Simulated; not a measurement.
## SF₆ on several surfaces: where does it stick?

Plane-wave DFT, PBE+D3(BJ), scalar-relativistic PAW potentials, cutoff 420 eV, no spin-orbit coupling; no spin polarisation. One SF₆ on the relaxed slab of each surface, relaxed from 2 to 3 starts; the lowest end is kept. E_ads counts from the clean slab and the free molecule, negative is bound, no zero-point or thermal terms.

| surface | area per molecule (Å²) | slab thickness (Å) |
| --- | --- | --- |
| Ag (Fm-3m)(111), top plane Ag | 29 | 4.7 |
| Nb (Im-3m)(110), top plane Nb | 30 | 4.6 |
| W (Im-3m)(100), top plane W | 40 | 4.7 |
| TiO₂ (P4_2/mnm)(110), top plane O | 39 | 5.8 |

Question: Order the surfaces by binding, and say what becomes of the molecule.

Answer:
```tsv
surface	E_ads (eV)	ends as	lowest atom over the slab (Å)
Nb (Im-3m)(110), top plane Nb	-7.31	F + F + F + SF₃	1.32
W (Im-3m)(100), top plane W	-6.42	F + F + F + SF₃	1.56
TiO₂ (P4_2/mnm)(110), top plane O	-0.38	one piece	1.48
Ag (Fm-3m)(111), top plane Ag	-0.26	one piece	2.85
```

Question: What does that mean for selective growth or etching at 600 K?

Answer: Where it stays in one piece the residence time is τ = 10⁻¹³ s × exp(−E_ads/k_BT): TiO₂ (P4_2/mnm)(110), top plane O 10^-10 s, Ag (Fm-3m)(111), top plane Ag 10^-11 s. Where it came apart without a barrier in the relaxation, the energy is that of a reaction, and the way back is recombination. The spread of 7.05 eV between the strongest and the weakest surface is 136 k_BT, which favours Nb (Im-3m)(110), top plane Nb. Selectivity in a process also hangs on barriers, coverage, defects and the groups that really cover the surface; few starts were tried, so lower ends can exist.

Spin-orbit coupling, left out, matters for the members with heavy elements. Spin was left out for Ag (Fm-3m)(111), top plane Ag, Nb (Im-3m)(110), top plane Nb, W (Im-3m)(100), top plane W, where a magnetic state may lie lower. Slabs are thin, meshes coarse (errors of a tenth or two of an eV), and their faces ideal or simply closed, not reconstructed as in a reactor.

Cost: about 470 core-minutes for the runs cited, on Arm Neoverse V2, Intel Xeon 6975P-C (Granite Rapids), Intel Xeon Processor @ 2.70GHz (shared hosts).